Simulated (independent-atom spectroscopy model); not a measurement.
**YCI: X-ray fluorescence**

Material: YCI, density 5.247 g/cm³ (from a cell in the Crystallography Open Database). Calculated with the Sherman equation for a thick sample under monochromatic light: primary fluorescence only, ideal detector. Only a fixed set of main lines is modelled (Kα, Kβ; from Sc Lℓ, Lη, Lα, Lβ1-4,6,15, Lγ1-3; from Gd Mα and Mβ, which are rough), and Siegbahn partners within 80 eV are merged at their weighted mean. Lines under 1 keV or 0.3 % are left out.

Input settings:

```yaml
task: "xrf"
elements: ["Y", "C", "I"]
counts: [1, 1, 1]
density: 5.247   # g/cm^3
photon_energy: 20.216   # keV
incidence_angle: 45   # deg
take_off_angle: 45   # deg
```

Conditions: 20.216 keV photons, incidence 45°, take-off 45° from the surface.

```
energy (keV)  assignment  relative intensity  depth (μm)
       3.936     I Lα1,2                0.37         2.3
      14.933     Y Kα1,2               100.0          17
      16.734     Y Kβ1,3                18.6          19
      17.013       Y Kβ2                 2.6          20
```

The depth is the 1/e sampling depth of each line in this geometry.

Q: How do the shares of the listed intensity compare with the atomic fractions?

A: Y: 99.7 % of the intensity, 33.3 % of the atoms; I: 0.3 % of the intensity, 33.3 % of the atoms. Excitation, fluorescence yield and absorption in the matrix differ from line to line. No peak is listed for C (not excited, outside the range or under the cut).
